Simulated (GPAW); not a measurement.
Crystal: Pt.

```
CELL_PARAMETERS angstrom
0.00000 1.96090 1.96090
1.96090 0.00000 1.96090
1.96090 1.96090 0.00000
ATOMIC_POSITIONS crystal
Pt 0.00000 0.00000 0.00000
```

| Quantity | Value |
| --- | --- |
| Program | GPAW 26.7.0 |
| Task | relaxation of cell and atoms |
| Functional | PBEsol |
| Dispersion | D3 |
| Potentials or basis | PAW data sets generated in the run's folder for this functional |
| Cutoff | 600 eV |
| Basis | pw |
| k mesh | 12 × 12 × 12 |
| Occupations | fermi-dirac, width 0.05 eV |
| Spin | no spin polarisation |

At the start: pressure -8.9 GPa; volume 15.08 Å³/atom.

**Question.** How do energy, volume and symmetry change on relaxing?

**Answer.** Over 3 steps the energy falls by 13.4 meV/atom and the volume is 14.62 Å³/atom (-3.1 %); space group Fm-3m (No. 225, to 0.05 Å).

The path:
```csv
step,energy change (eV),largest force (eV/Å),pressure (GPa),volume (Å³)
1,0.0000,0.0000,-8.86,15.08
2,-0.0132,0.0000,1.32,14.55
3,-0.0134,0.0000,-0.07,14.62
```

Final structure:
```
Pt
1.0
     0.00000    1.94059    1.94059
     1.94059    0.00000    1.94059
     1.94059    1.94059    0.00000
Pt
1
Direct
  0.00000 0.00000 0.00000
```

Caveat: the real-space grid changes only in steps as the cell moves; pairwise dispersion overbinds metals, which lowers pressure and volume.

Run time: the PBEsol+D3 cell relaxation behind this needed 27 s of wall time on one thread of Arm Neoverse V2. The host was shared, so the time is rough.
